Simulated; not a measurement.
Input deck for the program, then the block of the output on the nuclei.

The start is a structure deposited in the COD.

```yaml
crystal:
  lattice:
    - [0.0, 5.39, 5.39]
    - [5.39, 0.0, 5.39]
    - [5.39, 5.39, 0.0]
  atoms:
    - { symbol: K, position: [0.25, 0.25, 0.25] }
    - { symbol: K, position: [0.75, 0.75, 0.75] }
    - { symbol: Te, position: [0.0, 0.0, 0.0] }
    - { symbol: Br, position: [0.7518, 0.2482, 0.2482] }
    - { symbol: Br, position: [0.2482, 0.7518, 0.2482] }
    - { symbol: Br, position: [0.2482, 0.7518, 0.7518] }
    - { symbol: Br, position: [0.7518, 0.2482, 0.7518] }
    - { symbol: Br, position: [0.2482, 0.2482, 0.7518] }
    - { symbol: Br, position: [0.7518, 0.7518, 0.2482] }
kpoints:
  mp_grid: { grid: [5, 5, 5] }
scf:
  occupations: { method: fermi_dirac, width: 0.02 }
hamiltonian:
  xc: pbe
  pseudopotentials: { kind: paw }
output:
  forces: true
  stress: true
  populations: true
  efg:
    quadrupole_moments_barn: { K: 0.0603, Br: 0.2579 }
    contact_densities: true
relax:
  f_tol: 0.02
  max_steps: 60
```

```sh
dft run input.yaml --threads 1 --pin off --max-ram 2560MiB --backend cpu --events-out ev --progress --plain --runs-dir out
```

The run relaxes the ions first, and the block belongs to the relaxed positions.

Of the output, the block on the nuclei alone is shown; the set-up, the SCF iterations, energies, forces and stress are cut. One atom of each set with nearly equal values is shown.

```
--- PAW observables at the nuclei: V_zz in 10²¹ V/m², potentials from the cell's mean, atoms counted from 1 ---
  atom   1  K  V_zz =    +0.000000   η = 0.0000   by run symmetry: forbidden   C_q = +0.0000 MHz
            electrostatic potential = -2063.154107 V   contact ρ = 34766.133331 e/Å³
  atom   3  Te V_zz =    -0.000000   η = 0.0000   by run symmetry: forbidden
            electrostatic potential = -8639.745944 V   contact ρ = 1468890.641591 e/Å³
  atom   4  Br V_zz =   +36.195924   η = 0.0000   by run symmetry: allowed   C_q = +225.7176 MHz
            electrostatic potential = -4905.157944 V   contact ρ = 293246.454434 e/Å³
```

The relaxation (4 steps) took 34 s of wall time (34 s of CPU time) and 0.61 GiB at its peak, on 1 thread of Arm Neoverse V1 (aarch64; 8 cores open to the job, memory cap 2.5 GiB, no GPU), a shared host with a load of 1.3 a core.

Without spin–orbit coupling the gradients at and beside Te can be off by some per cent, at some sites by more.
